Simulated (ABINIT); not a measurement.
BaC2:

```xyz
3
Lattice="-2.2035 2.2035 3.6345 2.2035 -2.2035 3.6345 2.2035 2.2035 -3.6345" Properties=species:S:1:pos:R:3 pbc="T T T"
Ba    0.0000    0.0000    0.0000
C     0.0000    0.0000    3.0020
C     0.0000    0.0000    4.2670
```

The cell comes from a database or a generator and needn't be the stable form of this composition.

- Program: ABINIT 10.8.3 (patched build)
- Task: single point
- Functional: PBE
- Potentials or basis: JTH PAW PBE v2.0
- Cutoff: 517 eV
- k mesh: 9 × 9 × 9
- Occupations: fermi-dirac, width 0.05 eV
- Spin: no spin polarisation

On this cell: pressure -0.2 GPa; largest force 0.061 eV/Å; band gap on the k mesh 1.67 eV, indirect (least direct gap 2.39 eV).

The same run follows on a disturbed copy (atoms moved at random, drawn with an rms of 0.05 Å):

```
Ba C
1.0
    -2.20352    2.20352    3.63449
     2.20352   -2.20352    3.63449
     2.20352    2.20352   -3.63449
Ba C
1 2
Direct
  0.00724 0.98409 0.99964
  0.40291 0.41242 0.99864
  0.57970 0.58688 0.00336
```

What does the disturbed cell give?

The energy moves by +3.1 meV/atom; pressure 0.2 GPa; largest force 0.381 eV/Å; band gap on the k mesh 1.68 eV, indirect (least direct gap 2.40 eV).

Forces on the atoms (eV/Å):
```
Ba   0.124 -0.113 -0.018
C   -0.053  0.059 -0.353
C   -0.071  0.054  0.371
```

Stress tensor (GPa, compression positive):
```
 0.00 -0.16  0.03
-0.16  0.00  0.08
 0.03  0.08  0.69
```

Caveats: this set's barium file shifts pressures by 1.5 GPa and gaps by 0.1 eV against other sets; the atomic spheres overlap; spin-orbit coupling is left out, which moves the levels of the heavy elements; an odd mesh through Γ misses points on the zone boundary, where band edges often lie.

Run times: of two timed runs behind this (PBE single point; inputs of 3 atoms), the shorter needed 52 s of wall time and the longer 4.3 min, on one thread of Arm Neoverse V2. Launch command: `abinit run.abi > log 2>&1`. The hosts were shared with other jobs.
